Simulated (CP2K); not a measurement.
# GaSb (P1) in CP2K: convergence with r cutoff

Aim: find how far r cutoff must go before the results for GaSb settle, at PBE+D3(BJ). This setting moves, with any that are tied to it; all else stays.

All numbers are computed with CP2K 2026.2; they aren't measurements. Logs are shortened: lines on timing, memory, paths and dates and some standing lists are left out, and cuts for length are marked.

### Step 1. The cell of the first run

The typed cell holds 2 atoms: a = 4.236 Å, b = 4.236 Å, c = 4.236 Å, α = 136.91°, β = 101.69°, γ = 93.85°.

The cell comes from a database or a generator and needn't be the stable form of this composition.

The cell isn't the ideal one: atoms moved at random, drawn with an rms of 0.15 Å.

### Step 2. With r cutoff 6

gasb_converge.inp reads:

```
&GLOBAL
  PROJECT gasb_converge
  RUN_TYPE ENERGY_FORCE
  PRINT_LEVEL LOW
&END GLOBAL
&FORCE_EVAL
  METHOD QS
  STRESS_TENSOR ANALYTICAL
  &DFT
    BASIS_SET_FILE_NAME BASIS_MOLOPT_UZH
    POTENTIAL_FILE_NAME POTENTIAL_UZH
    &MGRID
      CUTOFF 450
      REL_CUTOFF 60
      NGRIDS 5
    &END MGRID
    &QS
      METHOD GPW
      EPS_DEFAULT 1.0E-10
    &END QS
    &KPOINTS
      SCHEME MONKHORST-PACK 5 7 8
      GAMMA_CENTERED T
      SYMMETRY T
      SYMMETRY_BACKEND SPGLIB
    &END KPOINTS
    &SCF
      SCF_GUESS ATOMIC
      EPS_SCF 1.0E-6
      MAX_SCF 100
      ADDED_MOS 10
      CHOLESKY OFF
      EPS_EIGVAL 1.0E-7
      &DIAGONALIZATION ON
        ALGORITHM STANDARD
      &END DIAGONALIZATION
      &MIXING ON
        METHOD BROYDEN_MIXING
        ALPHA 0.4
        BETA 1.5
        NBUFFER 8
      &END MIXING
      &SMEAR ON
        METHOD FERMI_DIRAC
        ELECTRONIC_TEMPERATURE [K] 1160.452
      &END SMEAR
    &END SCF
    &XC
      &XC_FUNCTIONAL
        &GGA_X_PBE
        &END GGA_X_PBE
        &GGA_C_PBE
        &END GGA_C_PBE
      &END XC_FUNCTIONAL
      &VDW_POTENTIAL
        POTENTIAL_TYPE PAIR_POTENTIAL
        &PAIR_POTENTIAL
          TYPE DFTD3(BJ)
          REFERENCE_FUNCTIONAL PBE
          PARAMETER_FILE_NAME dftd3.dat
          R_CUTOFF 6
        &END PAIR_POTENTIAL
      &END VDW_POTENTIAL
    &END XC
    &PRINT
      &KPOINTS ON
      &END KPOINTS
      &MULLIKEN ON
      &END MULLIKEN
      &MO ON
        ENERGIES T
        OCCUPATION_NUMBERS T
        &EACH
          QS_SCF 0
        &END EACH
        ADD_LAST NUMERIC
      &END MO
    &END PRINT
  &END DFT
  &SUBSYS
    &CELL
      A 4.2364760223 0.0000000000 0.0000000000
      B -0.2844838138 4.2269135368 0.0000000000
      C -0.8583660024 -3.1583954491 2.6898838415
      PERIODIC XYZ
    &END CELL
    &COORD
      SCALED
      Sb  0.4656460000 0.4148790000 -0.0483890000
      Ga  -0.0243720000 -0.0202630000 -0.0091490000
    &END COORD
    &KIND Sb
      BASIS_SET TZVP-MOLOPT-PBE-GTH-q5
      POTENTIAL GTH-PBE-q5
    &END KIND
    &KIND Ga
      BASIS_SET TZVP-MOLOPT-PBE-GTH-q13
      POTENTIAL GTH-PBE-q13
    &END KIND
    &PRINT
      &ATOMIC_COORDINATES ON
      &END ATOMIC_COORDINATES
      &CELL ON
      &END CELL
      &SYMMETRY ON
      &END SYMMETRY
    &END PRINT
  &END SUBSYS
  &PRINT
    &FORCES ON
    &END FORCES
    &STRESS_TENSOR ON
    &END STRESS_TENSOR
  &END PRINT
&END FORCE_EVAL
```

Potentials or basis: POTENTIAL_UZH Sb GTH-PBE-q5, Ga GTH-PBE-q13; TZVP-MOLOPT-PBE-GTH basis.

Command:

```
$ OMP_NUM_THREADS=1 cp2k.psmp -i gasb_converge.inp -o gasb_converge.out
```

Wall time 50 s (1 thread of Arm Neoverse V2, shared host); peak memory 0.37 GiB.

What came out:

```yaml
Free_energy: -2181.0903 eV
Pressure: -1.3 GPa
Band_gap_on_the_k_mesh: none (metal or under the smearing width)
Mulliken_charges: Sb +0.03; Ga -0.03 e
```

### Step 3. With r cutoff 8

gasb_converge.inp, as its differences from that of step 2:

```diff
@@ -60,3 +60,3 @@
           PARAMETER_FILE_NAME dftd3.dat
-          R_CUTOFF 6
+          R_CUTOFF 8
         &END PAIR_POTENTIAL
```

Potentials or basis: POTENTIAL_UZH Sb GTH-PBE-q5, Ga GTH-PBE-q13; TZVP-MOLOPT-PBE-GTH basis.

Command:

```
$ OMP_NUM_THREADS=1 cp2k.psmp -i gasb_converge.inp -o gasb_converge.out
```

Run time: 50 s. Hardware: 1 thread of Arm Neoverse V2, shared host; peak memory 0.37 GiB.

Results:

* Free energy: -2181.1007 eV
* Pressure: -1.4 GPa
* Band gap on the k mesh: none (metal or under the smearing width)
* Mulliken charges: Sb +0.03; Ga -0.03 e

### Step 4. With r cutoff 10

gasb_converge.inp, as its differences from that of step 3:

```diff
@@ -60,3 +60,3 @@
           PARAMETER_FILE_NAME dftd3.dat
-          R_CUTOFF 8
+          R_CUTOFF 10
         &END PAIR_POTENTIAL
```

Command:

```
$ OMP_NUM_THREADS=1 cp2k.psmp -i gasb_converge.inp -o gasb_converge.out
```

It took 50 s on 1 thread of Arm Neoverse V2, shared host; peak memory 0.37 GiB.

Results:

- Free energy: -2181.1046 eV
- Pressure: -1.4 GPa
- Band gap on the k mesh: none (metal or under the smearing width)
- Mulliken charges: Sb +0.03; Ga -0.03 e

### Step 5. With r cutoff 13

gasb_converge.inp, as its differences from that of step 4:

```diff
@@ -60,3 +60,3 @@
           PARAMETER_FILE_NAME dftd3.dat
-          R_CUTOFF 10
+          R_CUTOFF 13
         &END PAIR_POTENTIAL
```

Command:

```
$ OMP_NUM_THREADS=1 cp2k.psmp -i gasb_converge.inp -o gasb_converge.out
```

It took 49 s on 1 thread of Arm Neoverse V2, shared host; peak memory 0.37 GiB.

Results:

```yaml
Free_energy: -2181.1067 eV
Pressure: -1.4 GPa
Band_gap_on_the_k_mesh: none (metal or under the smearing width)
Mulliken_charges: Sb +0.03; Ga -0.03 e
```

### Step 6. With r cutoff 17

gasb_converge.inp, as its differences from that of step 5:

```diff
@@ -60,3 +60,3 @@
           PARAMETER_FILE_NAME dftd3.dat
-          R_CUTOFF 13
+          R_CUTOFF 17
         &END PAIR_POTENTIAL
```

Potentials or basis: POTENTIAL_UZH Sb GTH-PBE-q5, Ga GTH-PBE-q13; TZVP-MOLOPT-PBE-GTH basis.

Command:

```
$ OMP_NUM_THREADS=1 cp2k.psmp -i gasb_converge.inp -o gasb_converge.out
```

Wall time 48 s (1 thread of Arm Neoverse V2, shared host); peak memory 0.37 GiB.

Results (log left out):

| Quantity | Value |
| --- | --- |
| Free energy | -2181.1077 eV |
| Pressure | -1.4 GPa |
| Band gap on the k mesh | none (metal or under the smearing width) |
| Mulliken charges | Sb +0.03; Ga -0.03 e |

### Step 7. With r cutoff 22

gasb_converge.inp, as its differences from that of step 6:

```diff
@@ -60,3 +60,3 @@
           PARAMETER_FILE_NAME dftd3.dat
-          R_CUTOFF 17
+          R_CUTOFF 22
         &END PAIR_POTENTIAL
```

Command:

```
$ OMP_NUM_THREADS=1 cp2k.psmp -i gasb_converge.inp -o gasb_converge.out
```

Wall time 48 s (1 thread of Arm Neoverse V2, shared host); peak memory 0.37 GiB.

Results (log left out):

```yaml
Free_energy: -2181.1081 eV
Pressure: -1.5 GPa
Band_gap_on_the_k_mesh: none (metal or under the smearing width)
Mulliken_charges: Sb +0.03; Ga -0.03 e
```

### Step 8. With r cutoff 30

gasb_converge.inp, as its differences from that of step 7:

```diff
@@ -60,3 +60,3 @@
           PARAMETER_FILE_NAME dftd3.dat
-          R_CUTOFF 22
+          R_CUTOFF 30
         &END PAIR_POTENTIAL
```

Potentials or basis: POTENTIAL_UZH Sb GTH-PBE-q5, Ga GTH-PBE-q13; TZVP-MOLOPT-PBE-GTH basis.

Command:

```
$ OMP_NUM_THREADS=1 cp2k.psmp -i gasb_converge.inp -o gasb_converge.out
```

gasb_converge.out:

```text

 CP2K| version string:                                       CP2K version 2026.2
 CP2K| Input file name                                         gasb_converge.inp

 GLOBAL| Force Environment number                                              1
 GLOBAL| Basis set file name                                    BASIS_MOLOPT_UZH
 GLOBAL| Potential file name                                       POTENTIAL_UZH
 GLOBAL| MM Potential file name                                     MM_POTENTIAL
 GLOBAL| Coordinate file name                                      __STD_INPUT__
 GLOBAL| Method name                                                        CP2K
 GLOBAL| Project name                                              gasb_converge
 GLOBAL| Run type                                                   ENERGY_FORCE
 GLOBAL| FFT library                                                       FFTW3
 GLOBAL| Diagonalization library                                       ScaLAPACK
 GLOBAL| Cholesky decomposition library                                ScaLAPACK
 GLOBAL| DGEMM library                                                      BLAS
 GLOBAL| Direct generalized diagonalization requested                          F
 GLOBAL| Matrix multiplication library                                 ScaLAPACK
 GLOBAL| Global print level                                                  LOW
 GLOBAL| Total number of message passing processes                             1
 GLOBAL| Number of threads for this process                                    1
 GLOBAL| CPU model name                                                  UNKNOWN

 CELL| Volume [angstrom^3]:                                            48.168336
 CELL| Vector a [angstrom]:       4.236     0.000     0.000   |a| =     4.236476
 CELL| Vector b [angstrom]:      -0.284     4.227     0.000   |b| =     4.236476
 CELL| Vector c [angstrom]:      -0.858    -3.158     2.690   |c| =     4.236476
 CELL| Angle (b,c), alpha [degree]:                                   136.906161
 CELL| Angle (a,c), beta  [degree]:                                   101.689814
 CELL| Angle (a,b), gamma [degree]:                                    93.850369
 CELL| Numerically orthorhombic:                                              NO
 CELL| Periodicity                                                           XYZ

 CELL_REF| Volume [angstrom^3]:                                        48.168336
 CELL_REF| Vector a [angstrom     4.236     0.000     0.000   |a| =     4.236476
 CELL_REF| Vector b [angstrom    -0.284     4.227     0.000   |b| =     4.236476
 CELL_REF| Vector c [angstrom    -0.858    -3.158     2.690   |c| =     4.236476
 CELL_REF| Angle (b,c), alpha [degree]:                               136.906161
 CELL_REF| Angle (a,c), beta  [degree]:                               101.689814
 CELL_REF| Angle (a,b), gamma [degree]:                                93.850369
 CELL_REF| Numerically orthorhombic:                                          NO
 CELL_REF| Periodicity                                                       XYZ

 GENERATE|  Preliminary Number of Bonds generated:                             0
 GENERATE|  Achieved consistency in connectivity generation.

 *******************************************************************************
 *******************************************************************************
 **            Copyright (C) by CP2K developers group (2000-2026)             **
[... 140 lines left out ...]
  Core density on regular grids:               17.9999999973       -0.0000000027
  Total charge density on r-space grids:        0.0000000327
  Total charge density g-space grids:           0.0000000327

  Overlap energy of the core charge distribution:               0.00000000008299
  Self energy of the core charge distribution:               -109.24705457334224
  Core Hamiltonian energy:                                     31.66005914509257
  Hartree energy:                                               9.04692438102158
  Exchange-correlation energy:                                -11.58408185120095
  Dispersion energy:                                           -0.02901494933197
  Electronic entropic energy:                                  -0.00109117727861
  Fermi energy:                                                 0.19933777543049

  Total energy:                                               -80.15425902495363
  Total energy (extrapolated to T->0):                        -80.15371343631433

 MO| EIGENVALUES AND OCCUPATION NUMBERS FOR K POINT 1
 MO|
 MO|  Index      Eigenvalue [a.u.]        Eigenvalue [eV]             Occupation
 MO|      1              -0.346253              -9.422034               2.000000
 MO|      2              -0.345254              -9.394828               2.000000
 MO|      3              -0.344062              -9.362413               2.000000
 MO|      4              -0.343530              -9.347940               2.000000
 MO|      5              -0.343098              -9.336158               2.000000
 MO|      6              -0.144072              -3.920389               2.000000
[... 161 lines left out ...]
 MO|     18               0.804433              21.889747               0.000000
 MO|     19               0.828094              22.533578               0.000000
 MO| Sum:                                                              18.000000
 MO| E(Fermi):            0.199338 a.u.          5.424257 eV
 MO| Band gap:            0.253333 a.u.          6.893537 eV

 MO| EIGENVALUES AND OCCUPATION NUMBERS FOR K POINT 8
 MO|
 MO|  Index      Eigenvalue [a.u.]        Eigenvalue [eV]             Occupation
 MO|      1              -0.347246              -9.449034               2.000000
 MO|      2              -0.346562              -9.430420               2.000000
 MO|      3              -0.343477              -9.346498               2.000000
 MO|      4              -0.343163              -9.337949               2.000000
 MO|      5              -0.342410              -9.317460               2.000000
 MO|      6              -0.157196              -4.277531               2.000000
[... 161 lines left out ...]
 MO|     18               0.783690              21.325301               0.000000
 MO|     19               0.859219              23.380542               0.000000
 MO| Sum:                                                              18.000000
 MO| E(Fermi):            0.199338 a.u.          5.424257 eV

 [... the levels of further k-points ...]

 !-----------------------------------------------------------------------------!
                     Mulliken Population Analysis

 #  Atom  Element  Kind  Atomic population                           Net charge
       1     Sb       1          4.973712                              0.026288
       2     Ga       2         13.026288                             -0.026288
 # Total charge                             18.000000                 -0.000000

 !-----------------------------------------------------------------------------!

 ENERGY| Total FORCE_EVAL ( QS ) energy [hartree]            -80.154259039942005

 FORCES| Atomic forces [hartree/bohr]
 FORCES|   Atom     x               y               z               |f|
 FORCES|      1  3.84503237E-03  4.83749322E-03 -6.38291604E-04   6.21232893E-03
 FORCES|      2 -4.42426140E-03 -2.91517929E-03 -4.35358925E-04   5.31619192E-03
 FORCES| Sum    -5.79229027E-04  1.92231394E-03 -1.07365053E-03
 FORCES| Total atomic force                                       2.27673507E-03

 STRESS| Analytical stress tensor [bar]
 STRESS|                        x                   y                   z
 STRESS|      x       -2.64012584427E+04   1.73040835002E+03  -1.51979619059E+04
 STRESS|      y        1.73040835002E+03  -1.69682801429E+04   6.04296905545E+03
 STRESS|      z       -1.51979619059E+04   6.04296905545E+03  -2.48782693881E+02
 STRESS| 1/3 Trace                                            -1.45394404265E+04
 STRESS| Determinant                                           4.45485754665E+12

 STRESS| Eigenvectors and eigenvalues of the analytical stress tensor [bar]
 STRESS|                        1                   2                   3
 STRESS| Eigenvalues  -3.43684255562E+04  -1.69135925966E+04   7.66369687336E+03
 STRESS|      x           0.871455208345      0.295378104948     -0.391557907551
 STRESS|      y          -0.235990523199      0.952355700641      0.193202206038
 STRESS|      z           0.429970106878     -0.075963113250      0.899641769048
```

Wall time 48 s (1 thread of Arm Neoverse V2, shared host); peak memory 0.37 GiB.

Results:

```
Free energy            : -2181.1083 eV
Pressure               : -1.5 GPa
Band gap on the k mesh : none (metal or under the smearing width)
Mulliken charges       : Sb +0.03; Ga -0.03 e
```

### Step 9. Summary

| r cutoff | energy less the tightest run, at zero smearing (meV/atom) | pressure (GPa) | SCF cycles | CPU time (s) | peak memory (GiB) |
| --- | --- | --- | --- | --- | --- |
| 6 | 9.00 | -1.33 | 15 | 50 | 0.37 |
| 8 | 3.80 | -1.40 | 15 | 50 | 0.37 |
| 10 | 1.84 | -1.43 | 15 | 50 | 0.37 |
| 13 | 0.79 | -1.44 | 15 | 49 | 0.37 |
| 17 | 0.31 | -1.45 | 15 | 48 | 0.37 |
| 22 | 0.10 | -1.45 | 15 | 48 | 0.37 |
| 30 | 0.00 | -1.45 | 15 | 48 | 0.37 |

Against the tightest run, the energy stays within 1 meV/atom from 13 on; the pressure stays within 0.1 GPa from 8 on. The tightest run that finished is the yardstick and may itself not be fully converged.

Caveats: the magnetic or orbital state may not be the lowest; the basis of atomic orbitals isn't converged, which shifts pressures, moduli and gaps; pairwise dispersion overbinds metals, which lowers pressure and volume.
